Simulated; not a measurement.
SnO: relaxation of cell and atoms with PBEsol

Crystal: SnO.

```xyz
4
Lattice="3.8137 0.0000 0.0000 0.0000 3.8137 0.0000 0.0000 0.0000 4.8869" Properties=species:S:1:pos:R:3 pbc="T T T"
Sn    1.9068    0.0000    3.7367
Sn    0.0000    1.9068    1.1503
O     0.0000    0.0000    0.0000
O     1.9068    1.9068    0.0000
```

The cell is a database's computed one.

```json
{"Program": "unnamed code", "Task": "relaxation of cell and atoms", "Functional": "PBEsol", "Potentials or basis": "all-electron LAPW, scalar-relativistic", "Basis error allowed": "0.002 eV/atom", "k mesh": "7 × 7 × 6", "Occupations": "fermi-dirac, width 0.05 eV", "Spin": "no spin polarisation", "Target pressure": "10 GPa"}
```

- Relaxed volume: 14.59 Å³/atom
- Relaxed cell: a = 3.685 Å, b = 3.685 Å, c = 4.300 Å, α = 90.00°, β = 90.00°, γ = 90.00°
- Space group after relaxing (to 0.05 Å): P4/nmm (No. 129)
- Energy change on relaxing (the enthalpy is what falls): +62.7 meV/atom
- Ionic steps: 7
- Pressure after relaxing: 10.0 GPa

Step by step:
```
step  energy change (eV)  largest force (eV/Å)  volume (Å³)
   1              0.0000                0.0712        71.08
   2              0.0816                0.0573        63.25
   3              0.2364                0.0157        58.82
   4              0.2812                0.1642        57.93
   5              0.2555                0.1786        58.33
   6              0.2513                0.0005        58.38
   7              0.2507                0.0003        58.38
```

Final structure:
```
Sn O
1.0
     3.68460    0.00000    0.00000
     0.00000    3.68460    0.00000
     0.00000    0.00000    4.30008
Sn O
2 2
Direct
  0.50000 0.00000 0.72926
  0.00000 0.50000 0.27074
  0.00000 0.00000 0.00000
  0.50000 0.50000 0.00000
```

Run time: 89 s on 2 threads of Arm Neoverse V1, on a shared host, peak memory 0.52 GiB.

Caveat: the volume moved by over 15 %.
